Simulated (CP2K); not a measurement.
# MgTe: equation of state with PBE

Crystal: MgTe.

```
CELL_PARAMETERS angstrom
4.52000 0.00000 0.00000
-2.26000 3.91443 0.00000
0.00000 0.00000 7.33000
ATOMIC_POSITIONS crystal
Te 0.66667 0.33333 0.88500
Te 0.33333 0.66667 0.38500
Mg 0.66667 0.33333 0.50000
Mg 0.33333 0.66667 0.00000
```

```json
{
 "Program": "CP2K 2026.2",
 "Task": "equation of state",
 "Functional": "PBE",
 "Potentials or basis": "POTENTIAL_UZH Te GTH-PBE-q6, Mg GTH-PBE-q10; TZVP-MOLOPT-PBE-GTH basis",
 "Density cutoff": "19048 eV",
 "k mesh": "7 × 7 × 4",
 "Occupations": "fermi-dirac, width 0.05 eV",
 "Spin": "no spin polarisation",
 "SCF solver": "diagonalisation with k points",
 "Quickstep method": "GPW",
 "EPS_DEFAULT": "1.0E-10",
 "EPS_SCF": "1.0E-6",
 "MAX_SCF": "100",
 "SCF_GUESS": "ATOMIC",
 "k points reduced by the point group": "yes",
 "Mesh centred on Gamma": "yes",
 "CHOLESKY": "OFF",
 "EPS_EIGVAL": "1.0E-7",
 "MIXING METHOD": "BROYDEN_MIXING",
 "MIXING ALPHA": "0.4",
 "NBUFFER": "8",
 "NGRIDS": "5",
 "Basis sets": "Te TZVP-MOLOPT-PBE-GTH-q6, Mg TZVP-MOLOPT-PBE-GTH-q10",
 "Potentials": "Te GTH-PBE-q6 of POTENTIAL_UZH, Mg GTH-PBE-q10 of POTENTIAL_UZH",
 "ADDED_MOS": "[14]",
 "REL_CUTOFF (Ry)": "60 Ry",
 "MIXING BETA (1/bohr)": "1.5 1/bohr",
 "CUTOFF of the grids": "1400 Ry"
}
```

```yaml
Equilibrium_volume: "35.81 Å³/atom (rough: see the caveat)"
Bulk_modulus_at_fixed_shape_and_positions: 22 GPa (rough)
```

Energy against volume, from the lowest point:
```tsv
volume (Å³/atom)	energy (meV/atom)
30.477	86.22
31.126	60.98
31.774	41.44
32.423	25.92
33.071	14.07
33.720	5.53
34.368	0.00
```

All runs of the series together: 4.6 min on 2 threads of Arm Neoverse N1, on a shared host.

Caveat: the fit is doubtful: noisy points or a state that changes with volume; the minimum lies near or beyond the end of the volumes run; with these potentials and basis sets, volumes of gold and of layered tellurides can stand 1.5 % and more from those of plane-wave programs; the cell was scaled at fixed shape and fractional positions, which overstates the stiffness of a crystal with free parameters, most of all of layers and chains; the basis of atomic orbitals isn't converged, which shifts pressures, moduli and gaps. Spin-orbit coupling is left out, which matters for the levels of Te.
